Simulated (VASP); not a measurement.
ZnSiN2, 16 atoms in the cell. The structure is orthorhombic, space group Pna2_1 (No. 33). Conventional cell: a = 5.239 Å, b = 6.252 Å, c = 5.025 Å, α = 90.00°, β = 90.00°, γ = 90.00°. Around Zn (site symmetry 1) lie 4 N at 2.03 to 2.06 Å. Si (site symmetry 1) is surrounded by 4 N at 1.73 to 1.75 Å. N (site symmetry 1) is surrounded by 2 Si at 1.73 to 1.75 Å. N (site symmetry 1) has 2 Si at 1.75 Å as nearest neighbours. The cell comes from a database or a generator and needn't be the stable form of this composition.

```yaml
Program: VASP 6.6.1
Task: relaxation of cell and atoms
Functional: r2SCAN
Potentials_or_basis: VASP PAW PBE potentials, release 64 (Zn, Si, N)
Cutoff: 600 eV
k_mesh: 6 × 6 × 6
Occupations: gaussian, width 0.03 eV
Spin: no spin polarisation
Further_INCAR_settings: ALGO = Normal; EDIFF = 1e-06; IBRION = 2; EDIFFG = -0.01; NSW = 90; ISIF = 3
```

Potentials or basis: VASP PAW PBE potentials, release 64 (Zn, Si, N).

Command:

```sh
$ cat potpaw_PBE.64/Zn/POTCAR potpaw_PBE.64/Si/POTCAR potpaw_PBE.64/N/POTCAR > POTCAR
$ mpirun -np 4 vasp_std > vasp.out
```

Hardware: 4 MPI ranks on Intel(R) Xeon(R) 6975P-C (Granite Rapids) (shared host).

Estimate the wall time of this run.

It took 21 min on 4 MPI ranks on Intel(R) Xeon(R) 6975P-C (Granite Rapids), with other jobs on the host, peak memory 0.74 GiB a rank. Counts: scf iterations 44, k points 64, ion steps 5.
